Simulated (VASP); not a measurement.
**ZrSeS under changes of volume**

One of the cells (25.421 Å³/atom); the others are scaled copies at fixed shape and fractional positions:

```
Zr Se S
1.0
     3.75115    0.00000    0.00000
    -1.87558    3.24859    0.00000
     0.00000    0.00000    6.25827
Zr Se S
1 1 1
Cartesian
  -1.8756 3.2486 0.0783
  1.8756 1.0829 4.7216
  0.0000 2.1657 1.4584
```

The cell comes from a database or a generator and needn't be the stable form of this composition.

* Program: VASP 6.6.1
* Functional: r2SCAN
* Potentials or basis: VASP PAW PBE potentials, release 64 (Zr_sv, Se, S)
* Cutoff: 520 eV
* k mesh: 8 × 8 × 4
* Occupations: gaussian, width 0.02 eV
* Spin: no spin polarisation

| volume (Å³/atom) | energy over the lowest point (meV/atom) | pressure (GPa) | gap on the mesh (eV) | largest force (eV/Å) |
| --- | --- | --- | --- | --- |
| 24.404 | 11.45 | 3.7 | 0.95 | 0.492 |
| 24.913 | ? | ? | ? | ? |
| 25.421 | 0.00 | -0.1 | 1.01 | 0.006 |
| 25.929 | 2.71 | -1.7 | 1.03 | 0.229 |
| 26.438 | 10.33 | -3.1 | 1.05 | 0.437 |

Q: What does the run at 24.913 Å³/atom give?

A: Energy over the lowest point 2.72 meV/atom; pressure 1.7 GPa; gap on the mesh 0.98 eV; largest force 0.234 eV/Å.

Worked out: A Birch-Murnaghan fit of order 2 (a polynomial in V^(-2/3)) to the other rows has its minimum at 25.41 Å³/atom with B0 = V·E''(V) = 86 GPa at fixed shape and positions, which overstates the stiffness. It gives 2.72 meV/atom at 24.913 Å³/atom, against the run's 2.72, and -dE/dV = 1.8 GPa, against 1.7. A straight line through the other rows of the gap, of slope 1.26 eV per unit of ln V, gives 0.98 eV, against the run's 0.98.

Energies are extrapolated to zero smearing.

Caveats: the PAW data sets were made with another functional, which shifts forces and pressure a little.

A mesh can miss the band edges. Spin-orbit coupling on Se, Zr is left out.

Run times: 5 timed runs behind this (r2SCAN equation of state; inputs of 3 atoms) took 87 to 98 s of wall time each (median 93 s), on one MPI rank of Intel Xeon 6975P-C (Granite Rapids). Launch command: `mpirun -np 1 vasp_std > vasp.out`. The hosts were shared with other jobs.
